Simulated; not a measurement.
## How the vibrations of TaN change with volume

These are results of DFT PBE, scalar-relativistic, plane waves, PAW, not measurements. Settings: 420 eV plane-wave cutoff, Γ-centred 18×18×8 mesh, Fermi-Dirac smearing of 0.15 eV. No spin polarisation. Phonons by linear response, acoustic sum rule imposed.

The cell, relaxed at this level:
Space group P6_3mc (No. 186). a = 3.154 Å, b = 3.154 Å, c = 6.100 Å, α = 90.00°, β = 90.00°, γ = 120.00°
```csv
atom,site,symmetry,x,y,z
Ta,2b,3m.,0.3333,0.6667,0.0301
N,2b,3m.,0.3333,0.6667,0.3549
```

In a metal, frequencies depend on the k mesh and the smearing, soft modes most. Spin–orbit coupling is left out, which matters for heavy elements. A semilocal functional can close a gap that the real compound has.

Cells at 0.98 and 1.02 times the equilibrium volume were relaxed in shape and atoms as far as symmetry leaves them free; γ = −d ln ν / d ln V, modes matched by rank.

(1) Give the optical frequencies at Γ (cm⁻¹) at the three volumes and the mode Grüneisen parameters.

(2) What pressures hold the two strained cells, and what bulk modulus follows?

Results:

(1)
```tsv
0.98 V	V	1.02 V	γ	degeneracy
81	85	88	-2.02	2
180	169	159	3.05	1
367	352	337	2.18	2
484	468	452	1.72	2
584	558	534	2.21	1
661	637	613	1.88	1
```

(2) 4.99 GPa at 0.98 V and -4.52 GPa at 1.02 V, so B = −dP/d ln V ≈ 238 GPa.

This wurtzite form isn't the usual stable structure of the compound.

Wall time of the runs, where recorded: PBE fixed-volume relaxation (2 runs, 4 atoms), 2.5 to 2.8 min each on one thread of Intel Xeon Platinum 8375C (Ice Lake); PBE cell relaxation (4 atoms), 4.7 min on one thread of AMD EPYC (Zen 3); PBE phonon run (3 runs), 10 to 12 min each on one thread of Intel Xeon Platinum 8375C (Ice Lake). Each time covers all that its run computed. The hosts were shared, and the program was a development build.
